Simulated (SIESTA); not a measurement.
Runs of SIESTA 5.4.2 on Cu. It takes space group Fm-3m (No. 225, cubic). The conventional cell has a = 3.615 Å, b = 3.615 Å, c = 3.615 Å, α = 90.00°, β = 90.00°, γ = 90.00°. Around Cu (site symmetry m-3m) lie 12 Cu at 2.56 Å. 

```tsv
task	level	potentials or basis	cell	optimiser	force tolerance	energy shift	gap on the mesh (eV)	pressure (GPa)	V0 of scaled cells (Å³/atom)	B0 (GPa)
equation of state	PBE	PseudoDojo 0.4 standard (PBE files), DZDP (energy shift 0.005 Ry)	as given	-	-	0.005 Ry	-	-	11.66	181
band structure	LDA	PseudoDojo 0.4 standard (LDA files), DZP (energy shift 0.003 Ry; two zetas on semicore shells)	as given	-	-	0.003 Ry	none	(c)	-	-
band structure	PBE-libxc	PseudoDojo 0.4 standard (PBE files), DZP (energy shift 0.002 Ry)	as given	-	-	0.002 Ry	none	0.8	-	-
equation of state	revPBE	PseudoDojo 0.4 standard (PBE files), DZP (energy shift 0.002 Ry)	as given	-	-	0.002 Ry	-	-	12.25	(b)
band structure	PBE	PseudoDojo 0.4 standard (PBE files), DZP (energy shift 0.002 Ry)	as given	-	-	0.002 Ry	none	0.8	-	-
band structure	vdW-DF2	PseudoDojo 0.4 standard (PBE files), DZP (energy shift 0.002 Ry)	as given	-	-	0.002 Ry	none	13.3	-	-
relaxation of cell and atoms	PBE	PseudoDojo 0.4 standard (PBE files), TZDP (energy shift 0.002 Ry)	relaxed	CG	0.02 eV/Å	0.002 Ry	none	0.0	-	-
equation of state	PBEsol	PseudoDojo 0.4 standard (PBEsol files), DZP (energy shift 0.003 Ry; two zetas on semicore shells)	as given	-	-	0.003 Ry	-	-	11.28	(a)
```

Alike in all rows: no spin polarisation; k mesh 13 × 13 × 13; smearing fermi-dirac 0.05 eV; grid cutoff 800 Ry.

Task: Fill in the values left out.

Result: (a) 177; (b) 128; (c) -13.4.

Caveats: the basis of atomic orbitals isn't converged, which shifts pressures, moduli and gaps; semicore shells carry a single zeta, which can move pressures by several GPa and volumes by a few percent (some runs); short orbitals over semicore shells can move pressures by several GPa (some runs); the potentials were made for another functional, which shifts forces and pressure (some runs); the run breaks the cell's symmetry a little (some runs).

A k mesh can miss the band edges.

A gap of «none» marks a metal or a gap under the smearing width.

Not every run made on this cell is shown here.

Timing: 8 timed runs behind this took 23 s to 2.6 min of wall time each (median 90 s), on one thread of various AMD EPYC, Arm Neoverse and Intel Xeon processors. Among them: PBE band structure, 23 s; PBE-libxc band structure, 26 s; LDA band structure, 53 s; PBE cell relaxation, 2.1 min; PBE equation of state, 2.5 min; revPBE equation of state, 2.6 min. Each time covers all that its run computed. The hosts were shared with other jobs, which can slow a run.
